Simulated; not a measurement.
**YPt3: strain energy, fitted**

YPt3, Pm-3m, a = 4.062 Å. The structure is a COD entry; whether it is the stable form wasn't checked. The program: PBEsol, PAW, 420 eV, Γ-centred 14×14×14 mesh on 4 atoms, Gaussian smearing 0.10 eV; no spin polarisation. Series: equal strain along all axes, cell held, atoms fixed by symmetry; x is the strain in per cent. y is the free energy over the unstrained cell, V0 = 16.754 Å³/atom.

| x (%) | y (meV/atom) |
| --- | --- |
| -4.5 | 226.30 |
| -3.0 | 94.64 |
| -1.5 | ? |
| 0.0 | 0.00 |
| 1.5 | 19.12 |
| 3.0 | 72.82 |
| 4.5 | 155.16 |

Fit y = c2 x² + c3 x³ to the other rows, turn c2 into a modulus, and predict the missing energy.

Least squares on the rows shown. y = 9.3981 x² − 0.39158 x³. In eV per unit strain² c2 is 93.98; the stiffness is B for this strain (E = 9/2 B V0 ε², shape held): 2 × 93.98 × 160.2 / (9 × 16.754) = 200 GPa. The unstrained cell keeps some stress along the strain, worth a slope of -0.26 meV/atom per %, which the form leaves out. At x = -1.5 the fit asked for gives 22.47 meV/atom. The run gave 22.43 meV/atom, so the fit is 0.04 meV/atom too high, within the rms miss on the fitted rows (0.71 meV/atom).

Spin–orbit coupling is left out, which can shift energies with elements as heavy as these.

Cost: 7 of the runs behind this (PBEsol single point; inputs of 4 atoms) took 3.4 to 12 s of wall time each (median 3.9 s), on one thread of AMD EPYC 9R45 (Zen 5) or Arm Neoverse V2. Launch command: `dft run input.yaml --threads 1 --pin off --max-ram 2560MiB --backend cpu --events-out ev --progress --plain --runs-dir out`. The hosts were shared, so the times are rough. The program was a development build.
